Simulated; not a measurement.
NiCl2 (R-3m); volume scaled by 0.66.

```
Ni Cl
1.0
     1.54237    0.89049    5.03096
    -1.54237    0.89049    5.03096
     0.00000   -1.78098    5.03096
Ni Cl
1 2
Direct
  0.00000 0.00000 0.00000
  0.25000 0.25000 0.25000
  0.75000 0.75000 0.75000
```

The reference geometry is a structure as deposited in COD (the entry's cell lengths or inner coordinates differ somewhat from later room-temperature determinations); nothing is relaxed.

Settings: PBE, 11×11×11 k mesh, Fermi–Dirac smearing of 0.08 eV. PAW means the program on its default frozen-core files. Site moments are integrated in spheres about the atoms. Start moments (μB): Ni1 1.5.

The self-consistent cycle went as follows.

```tsv
iteration	Harris–Foulkes energy less the last (meV)	density residual (eV)	M (μB)	∫|m| (μB)
1	-10441.060	6.0e+01	0.2504	0.2670
2	-1582.780	5.8e+00	0.8903	0.8957
3	-536.170	3.1e+00	1.0207	1.0279
4	104.174	5.8e-01	1.3916	1.3999
5	146.298	1.2e-01	1.6003	1.6211
6	185.506	3.4e-02	1.6961	1.7244
7	109.876	2.1e-03	1.7852	1.8172
8	81.854	2.6e-03	1.8380	1.8723
9	53.800	4.4e-03	1.8720	1.9086
10	30.730	6.7e-04	1.9011	1.9388
11	5.949	2.4e-04	1.9363	1.9765
12	-1.637	9.5e-03	1.9688	2.0147
13	0.012	2.2e-05	1.9622	2.0074
14	-0.002	1.4e-05	1.9628	2.0085
15	0.000	6.8e-07	1.9629	2.0086
16	0.000	6.9e-07	1.9629	2.0086
17	0.000	1.5e-08	1.9629	2.0086
```

Site moments (μB): Ni1 1.32, Cl2 0.23, Cl3 0.23. Cell moment 1.96 μB.

Under strong compression frozen cores are worth checking against an all-electron run. The runs typed with the search for lower states off end where their start leads. None of this fixes the real material's magnetic order: only patterns that fit the cell were computed, at zero temperature, with a functional that can overstate moments.

Cost: the run behind this (3 atoms in its input) took 11 s (wall time) on 2 threads of Intel Xeon Platinum 8488C (Sapphire Rapids), with a peak memory of 0.51 GiB. Launch command: `dft run input.yaml --threads 2 --pin off --max-ram 6144MiB --backend cpu --events-out ev --progress --plain --runs-dir out`. The host was shared, and the program was a development build.
